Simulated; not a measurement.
## Stationary points along a deformation path in CsCl

Method: DFT r2SCAN, scalar-relativistic, plane waves, PAW. The runs took a 500 eV cutoff, a Γ-centred 6×6×6 mesh and Gaussian smearing (0.05 eV). No spin polarisation. Energies are free energies at this smearing, counted from the undisturbed cell; pressure is positive in compression.

Zero of the scan (relaxed at this level; this rock-salt form isn't the usual structure):

```yaml
crystal:
  lattice:
    - [0.00000, 3.50694, 3.50694]
    - [3.50694, 0.00000, 3.50694]
    - [3.50694, 3.50694, 0.00000]
  atoms:
    - { symbol: Cs, position: [0.00000, 0.00000, 0.00000] }
    - { symbol: Cl, position: [0.50000, 0.50000, 0.50000] }
```

At fixed volume and fractional coordinates, lengths along (0.000, 0.000, 1.000) are scaled against those across it; ρ is that ratio over its starting value. V = 43.130 Å³/atom. Δσ is the stress along the axis less the mean stress across it (compression positive).

```
    ρ  ΔE (meV/atom)  Δσ (GPa) space group
0.650         1109.9     42.37       I4/mmm
0.707          596.9     26.53       I4/mmm
0.780          247.7     14.03       I4/mmm
0.850           88.9      7.06       I4/mmm
0.920           20.2      2.90       I4/mmm
0.960            4.5      1.27       I4/mmm
1.000            0.0      0.00        Fm-3m
1.050            5.7     -1.27       I4/mmm
1.100           20.8     -2.32       I4/mmm
1.200           71.5     -4.17       I4/mmm
1.300          144.3     -6.03       I4/mmm
1.414          252.6     -8.43       I4/mmm
1.500          352.7    -10.52       I4/mmm
```

**Question.** How does the stress give the slope of the energy, and where is the energy stationary?

**Answer.** Along the path d ln(length) is 2/3 d ln ρ on the axis and −1/3 d ln ρ across it, so dE/d ln ρ = −(2/3) V Δσ: the energy falls with ρ where Δσ is positive. Δσ vanishes or changes sign at ρ = 1.000 (Fm-3m), a minimum at 0.0 meV/atom. Pairs of stationary points between two samples would go unseen, and could change a minimum read from distant neighbours into a maximum. At ρ = 1.000 the cell is cubic, where symmetry alone makes the stress isotropic and the slope zero.

**Question.** Which shear constant sets the curvature at ρ = 1?

**Answer.** For a cubic crystal E/V = (2/3) C (ln ρ)² with C = C′ = (C11 − C12)/2, so Δσ = −2C ln ρ. The parabola of Δσ against ln ρ through ρ = 0.960, 1 and 1.050 gives C ≈ 14.4 GPa with the ions clamped, rough because the steps are large.

**Question.** Integrate that slope from ρ = 1 to 1.200 by the trapezoid rule.

**Answer.** With V/N in Å³ and 1 eV/Å³ = 160.2 GPa the slopes at ρ = 1.000, 1.050, 1.100, 1.200 are 0, 228, 417, 748 meV/atom per unit of ln ρ. The steps add 5.6 + 15.0 + 50.7 = 71.2 meV/atom, against 71.5 from the energies; the trapezoid rule misses the curvature of the slope within each step.

Time and hardware: 13 of the runs behind this (r2SCAN single point; inputs of 2 atoms) needed 4 to 7.7 s of wall time each (median 6.9 s), on one thread (processor not recorded). The program was a development build.
